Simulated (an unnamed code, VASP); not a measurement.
H in VASP and in the unnamed code

```
H
1.0
     2.64964    0.00000    0.00000
     0.00000    2.64964    0.00000
     0.00000    0.00000    0.98049
H
1
Direct
  0.00000 0.00000 0.50000
```

Alike in both runs: task relaxation of cell and atoms; functional PBE; k mesh 10 × 10 × 26; occupations fermi-dirac, width 0.05 eV; no spin polarisation.

```csv
,VASP,unnamed code
version,VASP 6.6.1,unnamed code
potentials or method,"VASP PAW PBE potentials, release 64 (H)",unnamed-code PAW
plane-wave cutoff (eV),900,420
valence electrons in the cell,1,1
```

```csv
,VASP,unnamed code,unnamed code less VASP
"gap on the k mesh at the Fermi level, each at its own relaxed structure (eV)",none,none,-
relaxed volume (Å³/atom),11.15,11.49,+0.341
relaxed cell length with the largest relative difference (Å),3.363,3.413,+0.0503
energy change over the relaxation (meV/atom),-19,-20,-0.5
```

A gap of «none» marks a metal or a gap that the smearing closes.

Caveats: the volume moved by over 15 %; the plane-wave basis is chosen anew once the cell has moved, so the energies of steps on either side of that aren't comparable (unnamed code).

Cost of the runs:

- unnamed code: 11 s of wall time on 2 threads of an Arm Neoverse V2, started by `dft run input.yaml --threads 2 --pin off --max-ram 5632MiB --backend cpu --events-out ev --progress --plain --runs-dir out`.

Each time is that of a single run on a shared host, so it is rough. The unnamed code's time covers its whole relaxation, of 17 steps. The unnamed code was a development build.
